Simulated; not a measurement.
Fitting the PBEsol energy curve of Pt3Sn

It takes space group Pm-3m (No. 221, cubic). The conventional cell has a = 4.000 Å, b = 4.000 Å, c = 4.000 Å, α = 90.00°, β = 90.00°, γ = 90.00°. Pt (site symmetry 4/mmm) has 8 Pt at 2.83 Å and 4 Sn at 2.83 Å as nearest neighbours. Around Sn (site symmetry m-3m) lie 12 Pt at 2.83 Å.

The cell was scaled at fixed shape and fractions and run with an electronic-structure code, all-electron LAPW, scalar-relativistic; PBEsol, k mesh 7 × 7 × 7 on the cell of 4 atoms, fermi-dirac occupations of 0.05 eV, no spin polarisation, no spin-orbit coupling. Energies are those that the program minimises, any entropy of the smearing included. For a metal such a mesh isn't converged to the digits shown.

| V (Å³/atom) | energy over the lowest row (meV/atom) |
| --- | --- |
| 15.0400 | 54.27 |
| 15.3600 | 24.56 |
| 15.6800 | 6.95 |
| 16.0000 | 0.00 |
| 16.3200 | ? |
| 16.6400 | 13.20 |
| 16.9600 | 31.24 |

Question: Fit the third-order Birch-Murnaghan form, give V0, B0 and B′, and predict the energy left open.

Answer: With y = (V0/V)^(2/3), E = E0 + (9 V0 B0/16) [(y - 1)³ B′ + (y - 1)² (6 - 4y)]. Least squares through the rows shown give V0 = 16.0708 Å³/atom, E0 = -0.22 meV, B0 = 229.6 GPa (1 eV/Å³ = 160.218 GPa) and B′ = 5.34, with a largest miss of 0.01 meV. At V = 16.3200 the form with these constants gives 2.46 meV; the run gave 2.46 meV an atom.

The PBEsol equation of state behind this (4 atoms in its input) took 3 min of wall time on 2 threads of Arm Neoverse V1. The host was shared, and the program was a development build.
